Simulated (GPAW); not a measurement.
CdSe (Cadmoselite):

```xyz
4
Lattice="4.3000 0.0000 0.0000 -2.1500 3.7239 0.0000 0.0000 0.0000 7.0200" Properties=species:S:1:pos:R:3 pbc="T T T"
Cd    2.1500    1.2413    3.5100
Cd    0.0000    2.4826    0.0000
Se    2.1500    1.2413    6.2127
Se    0.0000    2.4826    2.7027
```

| Item | Value |
| --- | --- |
| Program | GPAW 26.7.0 |
| Task | relaxation of cell and atoms |
| Functional | RPBE |
| Dispersion | D3(BJ) |
| Potentials or basis | the program's PAW data sets (release 1.2.1) made for this functional |
| Cutoff | 600 eV |
| Basis | pw |
| k mesh | 5 × 5 × 3 |
| Occupations | fermi-dirac, width 0.05 eV |
| Spin | no spin polarisation |

At the start: pressure -3.7 GPa; volume 28.10 Å³/atom.

**Question.** How do energy, volume and symmetry change on relaxing?

**Answer.** Over 6 steps the energy falls by 30.5 meV/atom and the volume is 26.13 Å³/atom (-7.0 %); space group P6_3mc (No. 186, to 0.05 Å).

The path:
```
step  energy change (eV)  largest force (eV/Å)  pressure (GPa)  volume (Å³)
   1              0.0000                0.3155           -3.75       112.41
   2             -0.0249                0.2707           -3.46       111.62
   3             -0.1058                0.3585            0.01       104.70
   4             -0.1159                0.1170           -0.87       106.12
   5             -0.1182                0.1013           -0.66       105.75
   6             -0.1219                0.0086            0.03       104.54
```

Final structure:
```yaml
crystal:
  lattice:
    - [4.21087, 0.00000, 0.00000]
    - [-2.10543, 3.64672, 0.00000]
    - [0.00000, 0.00000, 6.80774]
  atoms:
    - { symbol: Cd, position: [0.66667, 0.33333, 0.50348] }
    - { symbol: Cd, position: [0.33333, 0.66667, 0.00348] }
    - { symbol: Se, position: [0.66667, 0.33333, 0.88151] }
    - { symbol: Se, position: [0.33333, 0.66667, 0.38151] }
```

Caveat: the real-space grid changes only in steps as the cell moves.

The RPBE+D3(BJ) cell relaxation behind this (4 atoms in its input) took 96 s (wall time) on one thread of Intel Xeon Platinum 8488C (Sapphire Rapids). The host was shared with other jobs.
